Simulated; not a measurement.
# ReB₂ (P6_3/mmc): electronic heat capacity and spin susceptibility from the density of states

The calculation used DFT PBEsol, scalar-relativistic, plane waves, PAW.

Plane waves to 420 eV, a k mesh through Γ of 12×12×6 on the computed 6-atom cell and Gaussian smearing (0.10 eV); no spin polarisation.

Relaxed cell: P6_3/mmc, a = 2.889 Å, b = 2.889 Å, c = 7.457 Å, α = 90.00°, β = 90.00°, γ = 120.00°, 6 atoms in the primitive cell. Whether it is the stable form of this composition wasn't checked.

The density of states at the Fermi level is 1.278 states/eV in the cell of 6 atoms (2 formula units; both spins, tetrahedra on a 18×18×9 mesh). Averaged over bins of 0.1 eV the density runs from 1.0 to 1.6 states/eV within 0.2 eV of the Fermi level, so the figure hangs on the exact place of that level.

Question: What Sommerfeld coefficient and Pauli susceptibility does this give?

Answer: Per formula unit N(E_F) = 0.639 states/eV. γ = (π²/3) k_B² N(E_F) N_A = 2.357 mJ/(mol K²) per state/eV, so γ = 1.5 mJ/(mol K²), a mole of formula units. χ_P = μ_B² N(E_F) N_A = 3.23×10⁻⁵ emu/mol per state/eV gives 2.1×10⁻⁵ emu/mol. This is the bare band result: a measured γ of the same phase is as a rule larger by a factor 1 + λ from phonons and spin fluctuations, the spin part of χ is larger by the Stoner factor, and a measured χ also holds orbital and core terms. N(E_F) at one energy is sensitive to the mesh where the density of states has sharp peaks.

Spin-orbit coupling is left out, which matters for the bands of heavy elements.

A run of the PBEsol single point behind this (6 atoms in its input) needed 28 s (wall time) on 2 threads of Intel Xeon 6975P-C (Granite Rapids), with a peak memory of 0.51 GiB. The command was `dft run input.yaml --threads 2 --pin off --max-ram 5120MiB --backend cpu --events-out ev --progress --plain --runs-dir out`. The host was shared, so the time is rough. The program was a development build.
